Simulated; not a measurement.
Crystal: TiClO.

```
Ti Cl O
1.0
     3.38000    0.00000    0.00000
     0.00000    3.79000    0.00000
     0.00000    0.00000    8.03000
Ti Cl O
2 2 2
Direct
  0.50000 0.00000 0.87800
  0.00000 0.50000 0.12200
  0.00000 0.00000 0.68000
  0.50000 0.50000 0.32000
  0.00000 0.00000 0.06500
  0.50000 0.50000 0.93500
```

* Program: an electronic-structure code
* Task: relaxation of cell and atoms
* Functional: PBE
* Potentials or basis: built-in PAW
* Cutoff: 420 eV (not typed: the program's choice for these potentials)
* k mesh: 6 × 5 × 3
* Occupations: fermi-dirac, width 0.05 eV
* Spin: no spin polarisation
* Hubbard terms: Ti d U = 8 eV

At the start: volume 17.14 Å³/atom.

**Question.** How do energy, volume and symmetry change on relaxing?

**Answer.** It ends after 18 steps and the volume is 19.78 Å³/atom (+15.4 %); space group Pmmn (No. 59, to 0.05 Å).

The path:
```tsv
step	energy change (eV)	largest force (eV/Å)	volume (Å³)
1	0.0000	2.1717	102.87
2	-0.5307	0.4257	103.63
3	-0.5883	0.2305	110.80
4	-0.6003	0.0563	110.56
5	-0.6019	0.0101	110.13
6	-0.6019	0.0017	110.12
7	-0.6303	0.0011	110.12
8	-0.6349	0.0119	112.12
9	-0.6340	0.0106	114.51
10	-0.6333	0.0198	114.92
11	-0.6332	0.0006	115.00
12	-0.6441	0.0006	115.00
13	-0.6436	0.0048	116.30
14	-0.6423	0.0026	117.37
15	-0.6463	0.0027	117.37
16	-0.6458	0.0021	117.96
17	-0.6448	0.0035	118.67
18	-0.6467	0.0035	118.67
```

Final structure:
```
CELL_PARAMETERS angstrom
3.24163 0.00000 0.00000
0.00000 3.92414 0.00000
0.00000 0.00000 9.32876
ATOMIC_POSITIONS crystal
Ti 0.50000 0.00000 0.89094
Ti 0.00000 0.50000 0.10906
Cl 0.00000 0.00000 0.69551
Cl 0.50000 0.50000 0.30449
O 0.00000 0.00000 0.05204
O 0.50000 0.50000 0.94796
```

Caveat: the volume moved by over 15 %; the plane-wave basis is chosen anew once the cell has moved, so the energies of steps on either side of that aren't comparable; this functional lacks dispersion, which binds the layers, so the pressure and a relaxed spacing across them are unreliable, and here the layers came unbound; U without spin polarisation on a metal has little footing.

Time and hardware: the PBE+U cell relaxation behind this (6 atoms in its input) took 69 s of wall time on 2 threads of Arm Neoverse V2, with a peak memory of 0.48 GiB. Launch command: `dft run input.yaml --threads 2 --pin off --max-ram 5632MiB --backend cpu --events-out ev --progress --plain --runs-dir out`. The host was shared with other jobs. The program was a development build.
